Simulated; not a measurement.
# Random displacements in AlP

Theory: DFT PBE, scalar-relativistic, plane waves, PAW. Settings: plane waves to 420 eV, k-mesh 6×6×6 (Γ-centred), Gaussian smearing 0.05 eV. No spin polarisation. Energies are free energies at this smearing, counted from the undisturbed cell; pressure is positive in compression.

Reference structure (relaxed at this level):

```yaml
crystal:
  lattice:
    - [5.50680, 0.00000, 0.00000]
    - [0.00000, -5.50680, 0.00000]
    - [0.00000, 0.00000, -5.50680]
  atoms:
    - { symbol: Al, position: [0.00000, 0.00000, 0.00000] }
    - { symbol: Al, position: [0.50000, 0.50000, 0.00000] }
    - { symbol: Al, position: [0.50000, 0.00000, 0.50000] }
    - { symbol: Al, position: [0.00000, 0.50000, 0.50000] }
    - { symbol: P, position: [0.75000, 0.75000, 0.75000] }
    - { symbol: P, position: [0.25000, 0.25000, 0.75000] }
    - { symbol: P, position: [0.25000, 0.75000, 0.25000] }
    - { symbol: P, position: [0.75000, 0.25000, 0.25000] }
```

The atoms are displaced (Å, in the unstrained cell):

| atom | ux | uy | uz |
| --- | --- | --- | --- |
| Al1 | -0.070 | -0.083 | -0.077 |
| Al2 | -0.009 | 0.067 | -0.053 |
| Al3 | -0.348 | 0.039 | 0.003 |
| Al4 | 0.026 | 0.100 | 0.037 |
| P5 | 0.331 | -0.039 | -0.082 |
| P6 | 0.085 | -0.131 | -0.105 |
| P7 | -0.017 | 0.004 | 0.156 |
| P8 | 0.003 | 0.042 | 0.120 |

Strain (Voigt, engineering shear): (0.0006, -0.0004, -0.0066, 0.0117, -0.0061, 0.0153).

**Question.** What are the energy change, the stress and the forces?

**Answer.** ΔE = 231.6 meV/atom; stress (xx, yy, zz, yz, xz, xy; compression positive) (1.66, 3.50, 3.32, 4.01, -2.06, 0.72) GPa; gap on the mesh 0.46 eV.
| atom | Fx (eV/Å) | Fy | Fz |
| --- | --- | --- | --- |
| Al1 | 1.81 | 0.28 | 0.93 |
| Al2 | 2.12 | -2.06 | 0.25 |
| Al3 | 2.61 | -0.05 | -0.59 |
| Al4 | -0.12 | -0.81 | -0.06 |
| P5 | -2.95 | 1.15 | 1.61 |
| P6 | -1.55 | 1.55 | 1.46 |
| P7 | -0.46 | 0.44 | -0.90 |
| P8 | -1.47 | -0.50 | -2.71 |

Cost: 1 run of about 0.86 core-minutes, on Arm Neoverse V2 (shared hosts).